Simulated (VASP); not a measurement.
# CuSbS2 (Pnma) in VASP: further runs

Aim: see how the results for CuSbS2 move with the level of theory and the settings. Levels: LDA, r2SCAN. Tasks: single point.

All numbers are computed with VASP 6.6.1; they aren't measurements. Logs are shortened: lines on timing, memory, paths and dates and some standing lists are left out, and cuts for length are marked.

**1. The cell of the first run**

The structure is orthorhombic, space group Pnma (No. 62). The conventional cell has a = 6.016 Å, b = 3.797 Å, c = 14.499 Å, α = 90.00°, β = 90.00°, γ = 90.00°. Within 3.0 Å of Cu (site symmetry m) lie 4 S at 2.27 to 2.32 Å. Sb (site symmetry m) has 5 S at 2.45 to 3.13 Å within 3.2 Å. Within 3.2 Å of S (site symmetry m) lie 2 Cu at 2.32 Å and 3 Sb at 2.45 to 3.13 Å. S (site symmetry m) has 2 Cu at 2.27 to 2.32 Å and 2 Sb at 2.59 Å within 3.0 Å.

**2. Single point, LDA**

INCAR reads:

```
SYSTEM = CuSbS2
ALGO     = Normal         ! electronic algorithm
EDIFF    = 1E-6           ! SCF threshold, eV
ENCUT    = 600            ! plane-wave cutoff, eV
GGA_COMPAT= .False.      
ISIF     = 2              ! what is computed and relaxed
ISMEAR   = 0              ! smearing method
LASPH    = .True.         ! aspherical terms in the spheres
LCHARG   = .False.        ! write CHGCAR
LREAL    = .False.        ! projectors in reciprocal space
LUSENCCL = .False.      
LWAVE    = .False.        ! write WAVECAR
NBANDS   = 70             ! bands
NELM     = 120            ! most SCF steps
PREC     = Accurate       ! precision mode
SIGMA    = 0.01           ! smearing width, eV
```

KPOINTS reads:

```
k-points
0
Gamma
  2 4 2
  0 0 0
```

POSCAR reads:

```
CuSbS2
1.0
    6.0160000000      0.0000000000      0.0000000000
    0.0000000000      3.7968000000      0.0000000000
    0.0000000000      0.0000000000     14.4990000000
Cu Sb S
4 4 8
Direct
    0.7463000000      0.7500000000      0.1721000000
    0.7537000000      0.2500000000      0.6721000000
    0.2463000000      0.7500000000      0.3279000000
    0.2537000000      0.2500000000      0.8279000000
    0.2245000000      0.2500000000      0.0636000000
    0.2755000000      0.7500000000      0.5636000000
    0.7245000000      0.2500000000      0.4364000000
    0.7755000000      0.7500000000      0.9364000000
    0.6240000000      0.2500000000      0.0960000000
    0.8760000000      0.7500000000      0.5960000000
    0.1240000000      0.2500000000      0.4040000000
    0.3760000000      0.7500000000      0.9040000000
    0.1310000000      0.7500000000      0.1787000000
    0.3690000000      0.2500000000      0.6787000000
    0.6310000000      0.7500000000      0.3213000000
    0.8690000000      0.2500000000      0.8213000000
```

Potentials or basis: VASP PAW LDA potentials, release 64 (Cu, Sb, S).

Command:

```bash
cat potpaw_LDA.64/Cu/POTCAR potpaw_LDA.64/Sb/POTCAR potpaw_LDA.64/S/POTCAR > POTCAR
mpirun -np 1 vasp_std > vasp.out
```

OUTCAR:

```text
SYSTEM = CuSbS2
   EDIFF = 1E-6
   ENCUT = 600
   ISIF = 2
   ISMEAR = 0
   LASPH = .True.
   LREAL = .False.
   NELM = 120
   PREC = Accurate

 ion  position               nearest neighbor table
   1  0.746  0.750  0.172-  15 2.27   9 2.32   9 2.32  13 2.32
   2  0.754  0.250  0.672-  16 2.27  10 2.32  10 2.32  14 2.32
   3  0.246  0.750  0.328-  13 2.27  11 2.32  11 2.32  15 2.32
   4  0.254  0.250  0.828-  14 2.27  12 2.32  12 2.32  16 2.32
   5  0.224  0.250  0.064-   9 2.45  13 2.59  13 2.59  12 3.13  12 3.13   8 3.78   8 3.78
   6  0.276  0.750  0.564-  10 2.45  14 2.59  14 2.59  11 3.13  11 3.13   7 3.78   7 3.78
   7  0.724  0.250  0.436-  11 2.45  15 2.59  15 2.59  10 3.13  10 3.13   6 3.78   6 3.78
   8  0.776  0.750  0.936-  12 2.45  16 2.59  16 2.59   9 3.13   9 3.13   5 3.78   5 3.78
   9  0.624  0.250  0.096-   1 2.32   1 2.32   5 2.45   8 3.13   8 3.13
  10  0.876  0.750  0.596-   2 2.32   2 2.32   6 2.45   7 3.13   7 3.13
  11  0.124  0.250  0.404-   3 2.32   3 2.32   7 2.45   6 3.13   6 3.13
  12  0.376  0.750  0.904-   4 2.32   4 2.32   8 2.45   5 3.13   5 3.13
  13  0.131  0.750  0.179-   3 2.27   1 2.32   5 2.59   5 2.59
  14  0.369  0.250  0.679-   4 2.27   2 2.32   6 2.59   6 2.59
  15  0.631  0.750  0.321-   1 2.27   3 2.32   7 2.59   7 2.59
  16  0.869  0.250  0.821-   2 2.27   4 2.32   8 2.59   8 2.59

  LATTYP: Found a simple orthorhombic cell.
 ALAT       =     3.7968000000
 B/A-ratio  =     1.5844922040
 C/A-ratio  =     3.8187420986

  Lattice vectors:

 A1 = (   0.0000000000,  -3.7968000000,   0.0000000000)
 A2 = (   6.0160000000,   0.0000000000,   0.0000000000)
 A3 = (   0.0000000000,   0.0000000000,  14.4990000000)

Analysis of symmetry for initial positions (statically):
=====================================================================
 Subroutine PRICEL returns:
 Original cell was already a primitive cell.

 Routine SETGRP: Setting up the symmetry group for a
 simple orthorhombic supercell.

 Subroutine GETGRP returns: Found  8 space group operations
 (whereof  2 operations were pure point group operations)
 out of a pool of  8 trial point group operations.

The static configuration has the point symmetry S_2 .
 The point group associated with its full space group is D_2h.

Analysis of symmetry for dynamics (positions and initial velocities):
=====================================================================
 Subroutine PRICEL returns:
 Original cell was already a primitive cell.

 Routine SETGRP: Setting up the symmetry group for a
 simple orthorhombic supercell.

 Subroutine GETGRP returns: Found  8 space group operations
 (whereof  2 operations were pure point group operations)
 out of a pool of  8 trial point group operations.

[... 125 lines left out ...]
   TEBEG  =    0.0;   TEEND  =   0.0 temperature during run
   PSTRESS=    0.0 pullay stress
   NELECT =     112.0000    total number of electrons
   NUPDOWN=      -1.0000    fix difference up-down
   EMIN   =  10.00;   EMAX   =-10.00  energy-range for DOS
   EFERMI =   0.00;   METHOD = LEGACY
   ISMEAR =     0;   SIGMA  =   0.01  broadening in eV -4-tet -1-fermi 0-gaus
   EFERMI_NEDOS =   21; number of points for ismear=-14 and -15
   IALGO  =     38    algorithm
   IMIX   =      4    mixing-type and parameters
     AMIX     =   0.40;   BMIX     =  1.00
     AMIX_MAG =   1.60;   BMIX_MAG =  1.00
  volume/ion in A,a.u.               =      20.70       139.68
  Fermi-wavevector in a.u.,A,eV,Ry     =   1.140581  2.155386 17.700174  1.300926
  Thomas-Fermi vector in A             =   2.277283
   LORBIT       =      0    0 simple, 1 ext, 2 COOP (PROOUT), +10 PAW based schemes
   GGA     = CA    functional components
   LHFCALC =     F    Hartree Fock is set to
   AEXX    =    0.0000 exact exchange contribution
   IVDW    =     0    specifies the selected vdW correction
   LEPSILON=     F    determine dielectric tensor
   LRPA    =     F    only Hartree local field effects (RPA)
 non-spin polarized calculation
 Gauss-broadening in eV      SIGMA  =   0.01
  energy-cutoff  :      600.00
  volume of cell :      331.18
 maximum number of plane-waves:     11100
   NGX = 25   NGY = 15   NGZ = 57

 number of electron     111.9999967 magnetization

 Free energy of the ion-electron system (eV)
  ---------------------------------------------------
  ext. energy  EPLUGINS =         0.00000000
  ---------------------------------------------------
  free energy    TOTEN  =       -80.04898518 eV

  energy without entropy =      -80.04898518  energy(sigma->0) =      -80.04898518

 E-fermi :   5.8201     XC(G=0): -10.2409

 val. band max:        5.7677373881   @ k =   0.0000   0.0000   0.0000
 cond. band min:       6.5946059382   @ k =   0.5000   0.5000   0.5000
 fundamental gap:      0.8268685501
 Fermi energy:         5.8201126471

 k-point     1 :       0.0000    0.0000    0.0000
  band No.  band energies     occupation
      1      -8.9030      2.00000
      2      -8.6312      2.00000
      3      -8.4331      2.00000
      4      -8.0368      2.00000
      5      -7.1893      2.00000
      6      -7.1071      2.00000
[... 841 lines left out ...]
     67       9.0446      0.00000
     68       9.0446      0.00000
 [bands above 68 left out]

------------------------ aborting loop because EDIFF is reached ----------------------------------------

  FORCE on cell =-STRESS in cart. coord.  units (eV):
  Direction    XX          YY          ZZ          XY          YZ          ZX
  --------------------------------------------------------------------------------------
  -------------------------------------------------------------------------------------
  Total       -6.3775520     -8.0732856     -9.1372683     -0.0000000      0.0000000      0.0000000
  in kB      -30.8532555    -39.0568579    -44.2041823     -0.0000000      0.0000000      0.0000000
  external PRESSURE =     -38.0380986 kB  Pullay stress =       0.0000000 kB

 VOLUME and BASIS-vectors are now :
 -----------------------------------------------------------------------------
  energy-cutoff  :      600.00
  volume of cell :      331.18
      direct lattice vectors                 reciprocal lattice vectors
     6.016000000  0.000000000  0.000000000     0.166223404  0.000000000  0.000000000
     0.000000000  3.796800000  0.000000000     0.000000000  0.263379688  0.000000000
     0.000000000  0.000000000 14.499000000     0.000000000  0.000000000  0.068970274

 POSITION                                       TOTAL-FORCE (eV/Angst)
 -----------------------------------------------------------------------------------
      4.48974      2.84760      2.49528         0.091460     -0.000000     -0.098042
      4.53426      0.94920      9.74478        -0.091460      0.000000     -0.098042
      1.48174      2.84760      4.75422         0.091460      0.000000      0.098042
      1.52626      0.94920     12.00372        -0.091460      0.000000      0.098042
      1.35059      0.94920      0.92214        -0.007286      0.000000     -0.008230
      1.65741      2.84760      8.17164         0.007286     -0.000000     -0.008230
[... 8 lines left out ...]
      3.79610      2.84760      4.65853        -0.362378      0.000000      0.009110
      5.22790      0.94920     11.90803         0.362378      0.000000      0.009110
 -----------------------------------------------------------------------------------
    total drift:                                0.000000      0.000000     -0.000000

  FREE ENERGIE OF THE ION-ELECTRON SYSTEM (eV)
  ---------------------------------------------------
  free  energy   TOTEN  =       -80.0489851781 eV

  energy  without entropy=      -80.0489851781  energy(sigma->0) =      -80.04898518
```

OSZICAR:

```text
N       E                     dE             d eps       ncg     rms          rms(c)
DAV:   1     0.111768896478E+04    0.11177E+04   -0.46846E+04  1680   0.182E+03
DAV:   2     0.124606574510E+03   -0.99308E+03   -0.95140E+03  1752   0.426E+02
DAV:   3    -0.656370845298E+02   -0.19024E+03   -0.18074E+03  2360   0.197E+02
DAV:   4    -0.851464456952E+02   -0.19509E+02   -0.19079E+02  2656   0.691E+01
DAV:   5    -0.856164354150E+02   -0.46999E+00   -0.46516E+00  2672   0.135E+01    0.243E+01
DAV:   6    -0.851807433053E+02    0.43569E+00   -0.83176E+01  2480   0.140E+02    0.184E+01
DAV:   7    -0.796359770413E+02    0.55448E+01   -0.27139E+01  2304   0.116E+02    0.105E+01
DAV:   8    -0.806769729315E+02   -0.10410E+01   -0.12122E+01  2848   0.363E+01    0.700E+00
DAV:   9    -0.800891040079E+02    0.58787E+00   -0.50387E+00  2516   0.413E+01    0.217E+00
DAV:  10    -0.800487823505E+02    0.40322E-01   -0.60516E-01  2352   0.173E+01    0.787E-01
DAV:  11    -0.800485720744E+02    0.21028E-03   -0.80764E-02  2728   0.327E+00    0.291E-01
DAV:  12    -0.800502175405E+02   -0.16455E-02   -0.11400E-02  2656   0.155E+00    0.264E-01
DAV:  13    -0.800488810784E+02    0.13365E-02   -0.45422E-03  2360   0.155E+00    0.497E-02
DAV:  14    -0.800489997790E+02   -0.11870E-03   -0.13042E-03  2584   0.152E-01    0.358E-02
DAV:  15    -0.800489850068E+02    0.14772E-04   -0.10202E-04  2536   0.179E-01    0.247E-02
DAV:  16    -0.800489901091E+02   -0.51024E-05   -0.37727E-05  2608   0.954E-02    0.160E-02
DAV:  17    -0.800489859115E+02    0.41976E-05   -0.68173E-06  1584   0.620E-02    0.592E-03
DAV:  18    -0.800489851781E+02    0.73342E-06   -0.29914E-06  1436   0.266E-02
   1 F= -.80048985E+02 E0= -.80048985E+02  d E =-.430407E-15
```

Run time: 1.9 min. Hardware: 1 × NVIDIA H100 80GB with 1 thread of AMD EPYC 7R13 (Zen 3), shared host; peak memory 1.6 GiB.

Results:

```
Free energy            : -80.0490 eV
Pressure               : -3.8 GPa
Largest force          : 0.439 eV/Å
Band gap on the k mesh : 0.83 eV (least direct gap 0.97 eV)
```

Forces in eV/Å, atoms in the order of the input:
```
Cu   0.091  0.000 -0.098
Cu  -0.091  0.000 -0.098
Cu   0.091  0.000  0.098
Cu  -0.091  0.000  0.098
Sb  -0.007  0.000 -0.008
Sb   0.007  0.000 -0.008
Sb  -0.007  0.000  0.008
Sb   0.007  0.000  0.008
S    0.399  0.000  0.183
S   -0.399  0.000  0.183
S    0.399  0.000 -0.183
S   -0.399  0.000 -0.183
S   -0.362  0.000 -0.009
S    0.362  0.000 -0.009
S   -0.362  0.000  0.009
S    0.362  0.000  0.009
```

Stress tensor (GPa, compression positive):
```
-3.09  0.00  0.00
 0.00 -3.91  0.00
 0.00  0.00 -4.42
```

Caveat: the k points lie up to 0.52 Å⁻¹ apart; spin-orbit coupling is left out, which moves the levels of the heavy elements. LDA gaps usually lie below the measured ones, often by a third to a half.

(Continued in part 2 of 2.)
